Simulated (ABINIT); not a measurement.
The system is TePt.

```xyz
4
Lattice="1.9816 1.1441 6.6610 -1.9816 1.1441 6.6610 0.0000 -2.2881 6.6610" Properties=species:S:1:pos:R:3 pbc="T T T"
Pt    0.0000    0.0000    2.5911
Pt    0.0000    0.0000   17.3920
Te    0.0000    0.0000    8.0332
Te    0.0000    0.0000   11.9499
```

Base run:

- Program: ABINIT 10.8.3 (patched build)
- Functional: PBE
- Potentials or basis: JTH PAW PBE v2.0
- Cutoff: 435 eV
- k mesh: 6 × 6 × 6
- Occupations: fermi-dirac, width 0.05 eV
- Spin: no spin polarisation

Its results: band gap on the k mesh none (metal or under the smearing width); pressure 6.7 GPa; largest force 0.589 eV/Å.

Problem. The run is repeated on the same cell with these changes: functional from PBE to PBEsol. What comes out?

Solution. Band gap on the k mesh none (metal or under the smearing width); pressure 1.6 GPa; largest force 0.466 eV/Å.

PBEsol binds more tightly than PBE, so the same cell stands under less pressure.

Caveats: the PAW data sets were made with another functional, which shifts forces and pressure a little (some runs).

Wall-clock times with 4 atoms in the input: PBE single point, 2.4 min; PBEsol single point, 2.5 min. They ran on one thread of Arm Neoverse V1. Launch command: `abinit run.abi > log 2>&1`. The times give a sense of scale, and aren't a controlled comparison. The hosts were shared with other jobs.
